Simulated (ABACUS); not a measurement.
Write the native input for ABACUS 3.10.1 that does the following.

```
Task                                          : single point
Functional                                    : PBE
Potentials or basis                           : PseudoDojo NC SR 0.4.1 PBE standard
Cutoff                                        : 1320 eV
Density cutoff                                : 5279 eV
Basis                                         : plane waves
k mesh                                        : 9 × 9 × 7
Occupations                                   : fermi-dirac, width 0.05 eV
Spin                                          : collinear spin, ferromagnetic start
Starting moments                              : [0.0, 4.0] μB
Radial cutoff of the potentials (pseudo_rcut) : 10 bohr
SCF threshold on the density                  : 1e-08
Max SCF steps                                 : 100
Eigensolver                                   : dav
Mixing                                        : broyden
Mixing share                                  : 0.4
Symmetry key                                  : 1
```

The system is MnPt.

```xyz
2
Lattice="2.8300 0.0000 0.0000 0.0000 2.8300 0.0000 0.0000 0.0000 3.6600" Properties=species:S:1:pos:R:3 pbc="T T T"
Pt    1.4150    1.4150    1.8300
Mn    0.0000    0.0000    0.0000
```

The input as run:

INPUT

```
INPUT_PARAMETERS
suffix              MnPt
calculation         scf
basis_type          pw
pseudo_dir          ./
symmetry            1
dft_functional      pbe
ecutwfc             97
pseudo_rcut         10
nspin               2
nbands              23
ks_solver           dav
smearing_method     fd
smearing_sigma      0.00367493
scf_thr             1e-08
scf_nmax            100
mixing_type         broyden
mixing_beta         0.4
cal_force           1
cal_stress          1
kpar                4
```

STRU

```
ATOMIC_SPECIES
Pt 195.0840 Pt.upf
Mn 54.9380 Mn.upf

LATTICE_CONSTANT
1.8897261246

LATTICE_VECTORS
2.8300000000 0.0000000000 0.0000000000
0.0000000000 2.8300000000 0.0000000000
0.0000000000 0.0000000000 3.6600000000

ATOMIC_POSITIONS
Direct

Pt
0.0
1
0.5000000000 0.5000000000 0.5000000000 1 1 1 mag 0

Mn
0.0
1
0.0000000000 0.0000000000 0.0000000000 1 1 1 mag 4
```

KPT

```
K_POINTS
0
Gamma
9 9 7 0 0 0
```

Potentials or basis: PseudoDojo NC SR 0.4.1 PBE standard, plane waves.

Launch:

```sh
$ OMP_NUM_THREADS=1 mpirun -np 4 abacus > log
```

It gave:

```
Pressure               : 5.5 GPa
Band gap on the k mesh : none (metal or under the smearing width)
Net moment             : 4.24 μB per cell
Absolute moment        : 4.35 μB per cell
```

Run time: 44 s on 4 MPI ranks on Intel(R) Xeon(R) Platinum 8488C (Sapphire Rapids), on a shared host, peak memory 0.56 GiB a rank.
